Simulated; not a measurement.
The calculation used DFT PBE, scalar-relativistic, plane waves, PAW. Settings: cutoff 420 eV, Γ-centred meshes no coarser than 0.19 Å⁻¹ for metals and 0.3 Å⁻¹ for insulators (2π included), Gaussian smearing.

All energies are static (0 K, no zero-point motion). The comparison covers the computed candidates alone. For metals, differences of a few meV/atom aren't resolved. No run is spin-polarised.

Order these relaxed structures of ZnAs by energy, lowest first, with the energy over the lowest of them.
A.

Space group Immm (No. 71). a = 3.765 Å, b = 5.435 Å, c = 7.552 Å, α = 90.00°, β = 90.00°, γ = 90.00°
```csv
atom,site,symmetry,x,y,z
Zn,4h,m2m,0.5000,0.7485,0.0000
As,4j,mm2,0.0000,0.5000,0.1974
```

B.

Space group Pnma (No. 62). a = 5.361 Å, b = 3.634 Å, c = 7.608 Å, α = 90.00°, β = 90.00°, γ = 90.00°
```csv
atom,site,symmetry,x,y,z
Zn,4c,.m.,0.0210,0.7500,0.1659
As,4c,.m.,0.8477,0.7500,0.5863
```

C.

Space group Pbca (No. 61). a = 5.749 Å, b = 7.323 Å, c = 7.637 Å, α = 90.00°, β = 90.00°, γ = 90.00°
| atom | site | symmetry | x | y | z |
| --- | --- | --- | --- | --- | --- |
| Zn | 8c | 1 | 0.5408 | 0.6168 | 0.6335 |
| As | 8c | 1 | 0.1365 | 0.0740 | 0.1017 |

C (0 meV/atom), B (197 meV/atom), A (314 meV/atom).

Run times: 5 of the runs behind this (PBE cell relaxation; inputs of 2 to 16 atoms) took 3.1 s to 24 min of wall time each (median 3.6 min), on 1 to 2 threads of various Arm Neoverse and Intel Xeon processors (where recorded). Some hosts were shared, and the program was a development build.
